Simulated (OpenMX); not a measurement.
The system is ZrO2.

```
Zr O
1.0
     0.00000    2.54507    2.54507
     2.54507    0.00000    2.54507
     2.54507    2.54507    0.00000
Zr O
1 2
Direct
  0.00000 0.00000 0.00000
  0.75000 0.75000 0.75000
  0.25000 0.25000 0.25000
```

Measurements of this composition are mostly on another form, of space group No. 14.

- Program: OpenMX 3.8.5
- Task: single point
- Functional: PBE
- Potentials or basis: OpenMX 2013 PBE set, Zr7.0-s3p2d2, O6.0-s2p2d1, grid cutoff 400 Ry
- k mesh: 9 × 9 × 9
- Occupations: fermi-dirac, width 0.05 eV
- Spin: no spin polarisation

On this cell: pressure 8.8 GPa; largest force zero by symmetry; band gap on the k mesh 2.98 eV, indirect (least direct gap 3.29 eV).

The same run follows on a disturbed copy (atoms moved at random, drawn with an rms of 0.05 Å):

```xyz
3
Lattice="0.0000 2.5451 2.5451 2.5451 0.0000 2.5451 2.5451 2.5451 0.0000" Properties=species:S:1:pos:R:3 pbc="T T T"
Zr    0.0372    0.0170   -0.0401
O     3.7909    3.7916    3.8455
O     1.2580    1.2413    1.3113
```

Question: What does the disturbed cell give?

Answer: The energy moves by +9.0 meV/atom; pressure 10.0 GPa; largest force 0.531 eV/Å; band gap on the k mesh 3.10 eV, indirect (least direct gap 3.45 eV).

Forces on the atoms (eV/Å):
```
Zr  -0.275 -0.236  0.387
O    0.334  0.169 -0.177
O   -0.057  0.081 -0.214
```

Caveats: an odd mesh through Γ misses points on the zone boundary, where band edges often lie; the basis of atomic orbitals isn't converged, which shifts pressures, moduli and gaps.

Two timed runs behind this (PBE single point; inputs of 3 atoms) needed 1.9 min of wall time each, on one thread of Arm Neoverse V2. Launch command: `openmx ZrO2.dat -nt 1 > ZrO2.std`. The hosts were shared with other jobs.
